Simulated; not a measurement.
Two states of GdNi

```
Ni Gd
1.0
     1.89442    5.19857    0.00000
     1.89442   -5.19857    0.00000
     0.00000    0.00000   -4.26999
Ni Gd
2 2
Direct
  0.42950 0.57050 0.75000
  0.57050 0.42950 0.25000
  0.14020 0.85980 0.75000
  0.85980 0.14020 0.25000
```

The numbers come from plane-wave PAW DFT: PBE, 420 eV, 5×5×4 Γ-centred k points, cold occupations (width 0.1702 eV). Nothing was relaxed.

State A: Gd3 down, Gd4 up (collinear spin). State B: Gd3 down, Gd4 down (collinear spin).

Problem. Which state is lower, and how do they differ?

Solution. State B is lower by 7.0 meV an atom at zero smearing; in free energy at this smearing B lies -5.7 meV an atom from A. So small a gap isn't resolved on this mesh where a state is a metal.

```csv
state,free energy (meV/atom),largest moment in a small sphere (μB),net moment (μB/cell),gap on mesh (eV),pressure (GPa),largest force (eV/Å)
A,5.7,6.96,0.00,metal,-1.3,0.08
B,0.0,7.01,14.53,metal,-1.2,0.08
```

Origin: a database entry at a rescaled volume. Caveats: the k mesh is coarse if the cell is a metal; wide smearing; f shells without a U or exact exchange are poorly placed.

Timing: of two timed runs behind this (inputs of 4 atoms), the shorter took 50 s of wall time and the longer 51 s, on one thread (processor not recorded). The program was a development build.
